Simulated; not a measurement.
Crystal: VRu.

```
Ru V
1.0
     2.99000    0.00000    0.00000
     0.00000    2.99000    0.00000
     0.00000    0.00000    2.99000
Ru V
1 1
Direct
  0.00000 0.00000 0.00000
  0.50000 0.50000 0.50000
```

- Program: an electronic-structure code
- Task: relaxation of cell and atoms
- Functional: PBE
- Potentials or basis: built-in PAW
- Cutoff: 420 eV (not typed: the program's choice for these potentials)
- k mesh: 7 × 7 × 7
- Occupations: fermi-dirac, width 0.05 eV
- Spin: collinear spin, ferromagnetic start
- Starting moments: [1.0, 2.0] μB

At the start: volume 13.37 Å³/atom.

Where does the relaxation end?

It ends after 6 steps and the volume is 13.56 Å³/atom (+1.5 %); space group Pm-3m (No. 221, to 0.05 Å); moment 0.00 μB per cell.

The path:
| step | energy change (eV) | largest force (eV/Å) | volume (Å³) |
| --- | --- | --- | --- |
| 1 | 0.0000 | 0.0000 | 26.73 |
| 2 | -0.0030 | 0.0000 | 27.32 |
| 3 | -0.0042 | 0.0000 | 27.12 |
| 4 | -0.0045 | 0.0000 | 27.12 |
| 5 | -0.0045 | 0.0000 | 27.12 |
| 6 | -0.0045 | 0.0000 | 27.12 |

Final structure:
```xyz
2
Lattice="3.0044 0.0000 0.0000 0.0000 3.0044 0.0000 0.0000 0.0000 3.0044" Properties=species:S:1:pos:R:3 pbc="T T T"
Ru    0.0000    0.0000    0.0000
V     1.5022    1.5022    1.5022
```

Caveat: the plane-wave basis is chosen anew once the cell has moved, so the energies of steps on either side of that aren't comparable; the starting moments weren't kept.

The PBE cell relaxation behind this (2 atoms in its input) took 8.6 s of wall time on 2 threads of Arm Neoverse V1, with a peak memory of 0.31 GiB. The command was `dft run input.yaml --threads 2 --pin off --max-ram 5632MiB --backend cpu --events-out ev --progress --plain --runs-dir out`. The host was shared, and the program was a development build.
